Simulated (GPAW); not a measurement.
ZnS (Wurtzite-2H):

```
CELL_PARAMETERS angstrom
3.81100 0.00000 0.00000
-1.90550 3.30042 0.00000
0.00000 0.00000 6.23400
ATOMIC_POSITIONS crystal
Zn 0.66667 0.33333 0.50000
Zn 0.33333 0.66667 0.00000
S 0.66667 0.33333 0.88500
S 0.33333 0.66667 0.38500
```

| Property | Result |
| --- | --- |
| Program | GPAW 26.7.0 |
| Task | relaxation of cell and atoms |
| Functional | PBE |
| Dispersion | D4 |
| Potentials or basis | GPAW PAW data sets (gpaw-data 1.2.1) |
| Cutoff | 600 eV |
| Basis | pw |
| k mesh | 6 × 6 × 3 |
| Occupations | fermi-dirac, width 0.05 eV |
| Spin | no spin polarisation |

At the start: pressure -0.3 GPa; volume 19.60 Å³/atom.

Question: How do energy, volume and symmetry change on relaxing?

Answer: Over 8 steps the energy falls by 5.8 meV/atom and the volume is 19.47 Å³/atom (-0.7 %); space group P6_3mc (No. 186, to 0.05 Å).

The path:
```tsv
step	energy change (eV)	largest force (eV/Å)	pressure (GPa)	volume (Å³)
1	0.0000	0.3320	-0.31	78.41
2	-0.0064	0.2847	-0.33	78.38
3	-0.0213	0.0474	-0.22	78.15
4	-0.0219	0.0161	-0.23	78.16
5	-0.0221	0.0143	-0.21	78.13
6	-0.0230	0.0047	0.19	77.72
7	-0.0230	0.0049	0.18	77.73
8	-0.0233	0.0008	0.02	77.88
```

Final structure:
```
CELL_PARAMETERS angstrom
3.79680 0.00000 0.00000
-1.89840 3.28812 0.00000
0.00000 0.00000 6.23840
ATOMIC_POSITIONS crystal
Zn 0.66667 0.33333 0.50559
Zn 0.33333 0.66667 0.00559
S 0.66667 0.33333 0.87942
S 0.33333 0.66667 0.37942
```

Caveat: the real-space grid changes only in steps as the cell moves.

Cost: the PBE+D4 cell relaxation behind this (4 atoms in its input) needed 5 min of wall time on one thread of Intel Xeon Platinum 8259CL (Skylake/Cascade Lake). The host was shared, so the time is rough.
